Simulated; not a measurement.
The system is CrSe2.

```
Se Cr
1.0
     3.52807    0.00000    0.00000
    -1.76403    3.05539    0.00000
     0.00000    0.00000    5.77303
Se Cr
2 1
Direct
  0.33333 0.66667 0.24715
  0.66667 0.33333 0.75285
  0.00000 0.00000 0.00000
```

The cell comes from a database or a generator and needn't be the stable form of this composition.

- Program: an electronic-structure code
- Task: relaxation of cell and atoms
- Functional: revPBE
- Dispersion: D3(BJ)
- Potentials or basis: built-in PAW
- Cutoff: 420 eV (not typed: the program's choice for these potentials)
- k mesh: 9 × 9 × 5
- Occupations: fermi-dirac, width 0.05 eV
- Spin: collinear spin, ferromagnetic start
- Starting moments: [0.0, 0.0, 3.0] μB

At the start: volume 20.74 Å³/atom.

Task: Where does the relaxation end?

Result: It ends after 12 steps and the volume is 19.16 Å³/atom (-7.6 %); space group P-3m1 (No. 164, to 0.05 Å); moment 2.24 μB per cell.

The path:
```csv
step,energy change (eV),largest force (eV/Å),volume (Å³)
1,0.0000,0.2491,62.23
2,-0.0384,0.7344,60.68
3,-0.0780,0.2504,59.44
4,-0.0909,0.7609,57.06
5,-0.1015,0.0340,57.61
6,-0.1017,0.0211,57.51
7,-0.1018,0.0182,57.47
8,-0.1018,0.0159,57.48
9,-0.1018,0.0092,57.49
10,-0.1018,0.0009,57.50
11,-0.1018,0.0008,57.49
12,-0.1010,0.0006,57.49
```

Final structure:
```
CELL_PARAMETERS angstrom
3.51725 0.00000 0.00000
-1.75862 3.04602 0.00000
0.00000 0.00000 5.36631
ATOMIC_POSITIONS crystal
Se 0.33333 0.66667 0.26792
Se 0.66667 0.33333 0.73208
Cr 0.00000 0.00000 0.00000
```

Caveat: the plane-wave basis is chosen anew once the cell has moved, so the energies of steps on either side of that aren't comparable; a cell with one magnetic atom can't hold antiferromagnetic order, which such compounds often take; the PAW data sets come from PBE, with cores solved anew for the run's functional, which leaves a small shift of forces and pressure.

The revPBE+D3(BJ) cell relaxation behind this (3 atoms in its input) took 43 s on 2 threads of Intel Xeon 6975P-C (Granite Rapids), with a peak memory of 0.53 GiB. The command was `dft run input.yaml --threads 2 --pin off --max-ram 5632MiB --backend cpu --events-out ev --progress --plain --runs-dir out`. The host was shared, and the program was a development build.
